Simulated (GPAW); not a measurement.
Here is a GPAW 26.7.0 calculation.

Contents of run.py:

```python
from ase import Atoms
from ase.dft.bandgap import bandgap
from ase.io import write
from ase.units import GPa
from gpaw import GPAW, PW

atoms = Atoms(['Te', 'Te', 'Ge', 'Ge', 'Ga', 'Ga'],
              cell=[[2.0360825463, 1.1755328062, 12.0049082522],
                    [-2.0360825463, 1.1755328062, 12.0049082522],
                    [0.0, -2.3510656124, 12.0049082522]],
              scaled_positions=[[0.88636525, 0.88636525, 0.88636525],
                                [0.11363475, 0.11363475, 0.11363475],
                                [0.67776313, 0.67776313, 0.67776313],
                                [0.32223687, 0.32223687, 0.32223687],
                                [0.74540703, 0.74540703, 0.74540703],
                                [0.25459297, 0.25459297, 0.25459297]],
              pbc=True)

calc = GPAW(mode=PW(450),
            xc='LDA',
            kpts={'size': (6, 6, 6), 'gamma': True},
            occupations={'name': 'fermi-dirac', 'width': 0.05},
            nbands=27,
            maxiter=120,
            txt='gpaw.txt')
atoms.calc = calc
energy = atoms.get_potential_energy()
forces = atoms.get_forces()
stress = atoms.get_stress()
calc.write('gs.gpw')
write('result.traj', atoms)
print(f'Energy: {energy:.6f} eV')
print('Forces (eV/A):')
print(forces.round(4))
print('Stress (GPa):', (stress / GPa).round(3))
print('Fermi level:', round(calc.get_fermi_level(), 4), 'eV')
print(f'Gap: {bandgap(calc)[0]:.4f} eV, direct: {bandgap(calc, direct=True)[0]:.4f} eV')
```

Potentials or basis: the program's PAW data sets (release 1.2.1) made for this functional, pw.

Run with:

```sh
$ OMP_NUM_THREADS=1 python run.py
```

Problem. Estimate the pressure.

Solution. -2.0 GPa.

Problem. Estimate the largest force.

Solution. 0.122 eV/Å.

Problem. What does it give for the band gap on the k mesh?

Solution. 0.14 eV, direct.

Stress tensor (GPa, compression positive):
```
-2.04  0.00  0.00
 0.00 -2.04  0.00
 0.00  0.00 -1.87
```

Caveat: the cutoff is short for stress and forces, so pressures can be off by a GPa or more; spin-orbit coupling is left out, which moves the levels of the heavy elements; the program warned that so skewed a cell can give wrong results. A k mesh can miss the band edges.

Time and hardware: a run of the LDA single point behind this (6 atoms in its input) took 4.7 min on one thread of Arm Neoverse V2. The host was shared, so the time is rough.
